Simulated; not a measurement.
Bands of ZrIr

```xyz
2
Lattice="3.3180 0.0000 0.0000 0.0000 3.3180 0.0000 0.0000 0.0000 3.3180" Properties=species:S:1:pos:R:3 pbc="T T T"
Zr    1.6590    1.6590    1.6590
Ir    0.0000    0.0000    0.0000
```

Atoms are numbered in the order listed.

The cell is COD entry 1523583, as deposited and not checked against the literature; nothing was relaxed.

Spin polarisation is left out, and whether a magnetic state lies lower isn't shown here.

Spin–orbit coupling is left out, though it moves levels of the heavy atoms by tenths of an eV or more.

Method: DFT, r2SCAN, all-electron LAPW, scalar-relativistic.

The runs use a Γ-centred 12×12×12 k mesh, Fermi–Dirac smearing of 0.03 eV, basis error target 0.5 meV/atom, no spin polarisation.

Points in fractions of the reciprocal vectors of this cell: Γ (0, 0, 0), X (0, 0.5, 0), M (0.5, 0.5, 0), R (0.5, 0.5, 0.5). The path joins them by straight lines in the order Γ–X–M–Γ–R–X–R–M; legs that retrace an earlier one aren't tabulated. Energies are in eV from the Fermi level.

(1) Metal or insulator at this level of theory?

(2) Tabulate bands 32 to 39, counted from the lowest band of the run, along the path.

Answers

(1) No gap opens: metallic or semimetallic.

(2) 
| k (1/Å) | point | band 32 | band 33 | band 34 | band 35 | band 36 | band 37 | band 38 | band 39 |
| --- | --- | --- | --- | --- | --- | --- | --- | --- | --- |
| 0.00 | Γ | -5.59 | -2.56 | -2.56 | -2.56 | 1.43 | 1.43 | 4.38 | 4.38 |
| 0.19 |  | -5.44 | -2.58 | -2.58 | -2.50 | 1.20 | 1.51 | 3.66 | 3.66 |
| 0.38 |  | -5.03 | -2.65 | -2.65 | -2.35 | 0.58 | 1.60 | 2.49 | 2.49 |
| 0.57 |  | -4.52 | -2.70 | -2.70 | -2.15 | -0.22 | 1.25 | 1.50 | 1.50 |
| 0.76 |  | -4.13 | -2.73 | -2.73 | -1.97 | -0.96 | 0.32 | 0.84 | 0.84 |
| 0.95 | X | -4.01 | -2.74 | -2.74 | -1.89 | -1.30 | -0.18 | 0.60 | 0.60 |
| 1.14 |  | -4.09 | -2.89 | -2.61 | -2.27 | -0.87 | -0.35 | 0.94 | 1.12 |
| 1.33 |  | -3.69 | -3.25 | -2.94 | -2.01 | -0.52 | 0.03 | 1.46 | 2.17 |
| 1.51 |  | -3.63 | -3.52 | -2.79 | -1.03 | -0.57 | 1.02 | 1.65 | 3.28 |
| 1.70 |  | -3.92 | -3.89 | -1.58 | -0.57 | -0.01 | 1.20 | 1.80 | 4.17 |
| 1.89 | M | -4.02 | -4.02 | -0.73 | -0.47 | 0.50 | 0.50 | 2.06 | 4.53 |
| 2.16 |  | -3.89 | -3.69 | -1.81 | -1.52 | 0.50 | 1.17 | 1.66 | 3.71 |
| 2.43 |  | -3.55 | -3.28 | -2.87 | -2.83 | 0.31 | 1.01 | 1.50 | 2.28 |
| 2.70 |  | -4.51 | -3.10 | -2.88 | -2.21 | 0.85 | 1.06 | 1.47 | 1.80 |
| 2.96 |  | -5.31 | -2.71 | -2.62 | -2.37 | 1.17 | 1.44 | 3.00 | 3.06 |
| 3.23 | Γ | -5.59 | -2.56 | -2.56 | -2.56 | 1.43 | 1.43 | 4.38 | 4.38 |
| 3.56 |  | -5.23 | -2.75 | -2.75 | -2.28 | 1.28 | 1.28 | 2.18 | 3.64 |
| 3.89 |  | -4.33 | -3.28 | -3.28 | -2.97 | 1.30 | 1.30 | 1.66 | 2.49 |
| 4.22 |  | -3.76 | -3.76 | -3.37 | -3.37 | 0.85 | 0.85 | 2.65 | 2.65 |
| 4.54 |  | -3.88 | -3.13 | -2.78 | -2.78 | -0.16 | -0.16 | 3.98 | 3.98 |
| 4.87 | R | -3.83 | -2.58 | -2.58 | -2.58 | -0.65 | -0.65 | 2.89 | 4.71 |
| 5.14 |  | -3.83 | -3.02 | -2.96 | -2.18 | -0.55 | -0.21 | 4.00 | 4.10 |
| 5.41 |  | -3.77 | -3.53 | -3.31 | -1.78 | -0.47 | 0.44 | 2.53 | 3.98 |
| 5.68 |  | -3.92 | -3.57 | -3.16 | -1.93 | -0.41 | 0.73 | 0.91 | 3.74 |
| 5.94 |  | -4.10 | -3.13 | -2.51 | -2.42 | -0.54 | -0.33 | 0.68 | 1.91 |
| 6.21 | X | -4.01 | -2.74 | -2.74 | -1.89 | -1.30 | -0.18 | 0.60 | 0.60 |
| 7.55 | R | -3.83 | -2.58 | -2.58 | -2.58 | -0.65 | -0.65 | 2.89 | 4.71 |
| 7.74 |  | -3.90 | -3.27 | -2.31 | -2.31 | -0.66 | -0.43 | 3.52 | 4.24 |
| 7.93 |  | -4.00 | -4.00 | -1.65 | -1.65 | -0.68 | -0.32 | 3.38 | 4.65 |
| 8.12 |  | -4.04 | -4.04 | -0.79 | -0.79 | -0.70 | -0.37 | 2.65 | 4.60 |
| 8.31 |  | -4.03 | -4.03 | -0.72 | -0.44 | 0.07 | 0.07 | 2.20 | 4.56 |
| 8.50 | M | -4.02 | -4.02 | -0.73 | -0.47 | 0.50 | 0.50 | 2.06 | 4.53 |

Time and hardware: the run behind this (2 atoms in its input) took 36 s (wall time) on one thread (processor not recorded). The program was a development build.
